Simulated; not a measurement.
Axial (c/a) deformation path in AlGaN$_{2}$

All numbers below come from DFT LDA, scalar-relativistic, plane waves, PAW. Cutoff 420 eV, Γ-centred 12×12×6 k-points, Gaussian smearing of 0.05 eV. No spin polarisation. Energies are free energies at this smearing, counted from the undisturbed cell; pressure is positive in compression.

The undisturbed cell (as given, not relaxed at this level; it stands at -5.0 GPa, and it needn't be the usual structure):

```
Al Ga N
1.0
     3.14528    0.00000    0.00000
    -1.57264    2.72389    0.00000
     0.00000    0.00000    5.09689
Al Ga N
1 1 2
Direct
  0.00000 0.00000 0.99926
  0.66667 0.33333 0.49717
  0.66667 0.33333 0.11180
  0.00000 0.00000 0.62816
```

At fixed volume and fractional coordinates, lengths along (0.000, 0.000, 1.000) are scaled against those across it; ρ is that ratio over its starting value.

| ρ | ΔE (meV/atom) |
| --- | --- |
| 0.800 | 489.7 |
| 0.850 | 252.8 |
| 0.920 | 64.4 |
| 0.960 | 15.4 |
| 1.000 | 0.0 |
| 1.050 | 19.9 |
| 1.100 | 75.4 |
| 1.200 | 266.5 |
| 1.300 | 533.0 |

Question: Predict the gap on the mesh (eV) at each point.

Answer:
```csv
ρ,gap on the mesh (eV)
0.800,2.56
0.850,2.67
0.920,2.83
0.960,2.93
1.000,2.89
1.050,2.69
1.100,2.36
1.200,1.37
1.300,0.16
```

Time and hardware: 5 of the runs behind this (LDA single point; inputs of 4 atoms) took 4.3 to 6.3 s of wall time each (median 4.8 s), on one thread of Intel Xeon Platinum 8488C (Sapphire Rapids). Launch command: `dft run input.yaml --threads 1 --pin off --max-ram 2560MiB --backend cpu --events-out ev --progress --plain --runs-dir out`. The hosts were shared with other jobs. The program was a development build.
